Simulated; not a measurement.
input.yaml

```yaml
crystal:
  lattice:
    - [9.0, 0.0, 0.0]
    - [0.0, 9.3, 0.0]
    - [0.0, 0.0, 3.9793887587]
  atoms:
    - { symbol: Nb, position: [0.5, 0.5, 0.0], spin: 1.5 }
    - { symbol: "N", position: [0.5, 0.5, 0.5], spin: 0.5 }
basis:
  ecutwfc: 420
kpoints:
  mp_grid: { grid: [1, 1, 16] }
hamiltonian:
  xc: pbe
scf:
  occupations: { method: gaussian, width: 0.05 }
output:
  forces: true
  stress: true
  eigenvalues: true
  populations: true
  write_density: true
  write_potential: true
  elf: true
  volumetric_format: npy
magnetization:
  spin_polarized: true
relax:
  adjacent_minimum: "off"
  f_tol: 0.01
  max_steps: 45
  cell: { fix: [a, b, alpha, beta, gamma], stress_tol: 0.03 }
```

Launched with
```bash
dft run input.yaml --threads 2 --pin off --max-ram 5120MiB --backend cpu --events-out ev --progress --plain --runs-dir out
```

Theory: DFT PBE, scalar-relativistic, plane waves, PAW.

Part of what the program printed, abridged (final results; tables in files aren't shown):

```
the starting moments were not kept: 1 of 2 ended reversed and 1 kept their direction, counting a site from 0.1 of the cell's largest site moment. The largest reversed, site 1 (counted from 0, in the order of the report's site_moments_mub), started with +0.5 μB and closes at -1.7e-1 μB in its sphere.
SCF 4 converged in 11 iterations: F = -4932.480779 eV  dr2 = 4.06e-13
WARN: The output density's exchange-correlation potential varies sharply where the density is thin. Do not read a vacuum level from v_tot or v_xc, or from such a field of the output density. On a cell that repeats whose density bears no net charge and no dipole along the vacuum's axis use v_es (v_loc + v_h of the components); under efield.dipole_correction with no amplitude use v_es + v_field, which holds any external_charges[].barrier, or the levels of the report's work_function block, which leave it out; under a non-zero efield.amplitude the vacuum is tilted and has no level; on a cell that repeats and bears such a dipole with no correction it is tilted too, and efield.dipole_correction wi ...
SCF converged after 11 iterations
Magnetization: 2.0001 μB (10.0000 up, 8.0000 down)
Absolute magnetization: 2.3873 μB (∫|ρ↑−ρ↓|, with the PAW one-centre terms)
Spin contamination: 0.0943 ħ² per cell (⟨S²⟩ above its minimum at these occupations)
Per-site moments (μB) at R_I (Å): [(0.72305940, 0.80040568), (-0.17174579, 0.80040568)]
Free energy (F): -4932.480779 eV
Harris-Foulkes:  -4932.480779 eV  (|F-HF|=9.09e-13)
Internal energy: -4932.473370 eV  (E = F + TS)
E sigma→0 (E₀):  -4932.477074 eV
Entropy (-TS):   -0.007409 eV (-3.704 meV/atom)
Fermi energy:    -2.520332 eV
--- Per-component energies (eV) ---
  E_band       = -382.763704
  E_kinetic    = 519.790821
  E_local      = -3685.977019  (includes V_loc(G=0)·N_el)
  E_nonlocal   = 167.713036
  E_hartree    = 1512.435603
  E_xc         = -230.817296
  E_vxc        = -282.592791  (∫ρ·V_xc dr)
  E_paw        = -3200.836015  (= ΣΔE_a)
  E_vpaw       = -126.569066  (= ΣTr[D̂ρ^β])
  E_aug_tail   = 0.000099  (compensation charges beyond the density's cutoff)
  E_ewald      = -14.782598
  E_smearing   = -0.007409  (= −TS)
--- Forces (eV/Å), atoms counted from 1 ---
  atom   1  Nb     0.00000000     0.00000000     0.00000000
  atom   2  N      0.00000000     0.00000000     0.00000000
--- Stress (GPa, compression-positive) ---
       -0.020561       0.000000       0.000000
        0.000000      -0.016143       0.000000
        0.000000       0.000000       0.014369
  P = ⅓ Tr σ = -0.0074 GPa (-0.074 kbar)
--- Band table (eV; the first three rows and the last of 18) ---
  k-point 0 ↑: bands = ["-57.9858", "-34.2725", "-34.2722", "-34.0360", "-15.8237", "-3.8500", "-3.8489", "-3.1231", "-2.9100", "-2.6111", "-2.4216", "-1.9443", "-1.9441", "0.9232"]
  k-point 1 ↑: bands = ["-57.9857", "-34.2722", "-34.2720", "-34.0400", "-15.7680", "-4.0123", "-4.0113", "-3.2104", "-2.9039", "-2.6048", "-2.5542", "-1.7364", "-1.7356", "0.9707"]
  k-point 2 ↑: bands = ["-57.9855", "-34.2714", "-34.2712", "-34.0515", "-15.6043", "-4.3632", "-4.3625", "-3.6471", "-2.8865", "-2.6873", "-2.5868", "-1.2524", "-1.2505", "1.0957"]
  k-point 8 ↓: bands = ["-57.0508", "-33.6199", "-32.9122", "-32.9120", "-14.1234", "-7.5451", "-5.5979", "-5.5973", "-0.8920", "-0.7229", "-0.6066", "2.6195", "2.8554", "2.8898"]
--- Relaxed structure (3 steps of the walk, 3 accepted, 1 SCFs on fresh bases) ---
  F+E_penalty+E_count = -4932.48077857 eV   max|allowed force component| = 1.262e-29 eV/Å   (the final SCF, on the basis selected at the relaxed cell)
  cell:  # Å, volume = 324.8192 Å³
    - [9.0, 0.0, 0.0]
    - [0.0, 9.3, 0.0]
    - [0.0, 0.0, 3.88075484]
  atoms:
    - { symbol: Nb, position: [0.5, 0.49999999, 0.0] }
    - { symbol: N, position: [0.5, 0.49999999, 0.49999999] }
--- Löwdin populations: 2 sites ---
  site symbol q [e]    m [muB]
     0     Nb     12.1113     2.2075
     1      N      5.7871    -0.2274
  spilling = 0.005646 (of n_electrons = 18.000000)
```

The relaxation met its thresholds.

The run took 28 s on 2 threads of Intel(R) Xeon(R) Platinum 8259CL CPU @ 2.50GHz (Skylake/Cascade Lake), with other jobs on the host, peak memory 0.61 GiB.